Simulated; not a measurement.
**W$_{3}$N$_{4}$: strain energy, fitted**

W$_{3}$N$_{4}$, Pm-3m, a = 4.180 Å. The structure is a COD entry; whether it is the stable form wasn't checked. The program: PBEsol, PAW, 420 eV, Γ-centred 8×8×8 mesh on 7 atoms, Gaussian smearing 0.10 eV; no spin polarisation. Series: equal strain along all axes, cell held, atoms fixed by symmetry; x is the strain in per cent. y is the free energy over the unstrained cell, V0 = 10.433 Å³/atom.

```tsv
x (%)	y (meV/atom)
-2.0	46.86
-1.0	?
0.0	0.00
1.0	10.54
2.0	40.82
```

Problem. Fit y = c2 x² + c3 x³ to the other rows, turn c2 into a modulus, and predict the missing energy.

Solution. Least squares on the rows shown. y = 10.959 x² − 0.37782 x³. In eV per unit strain² c2 is 109.6; the stiffness is B for this strain (E = 9/2 B V0 ε², shape held): 2 × 109.6 × 160.2 / (9 × 10.433) = 374 GPa. At x = -1.0 the fit asked for gives 11.34 meV/atom. The run gave 11.29 meV/atom, so the fit is 0.05 meV/atom too high, a small miss on the scale of the series.

Spin–orbit coupling is left out, which can shift energies with elements as heavy as these.

Run times: 5 of the runs behind this (PBEsol single point; inputs of 7 atoms) took 2.3 to 3.8 s of wall time each (median 2.7 s), on 2 threads of Arm Neoverse V2. The hosts were shared with other jobs. The program was a development build.
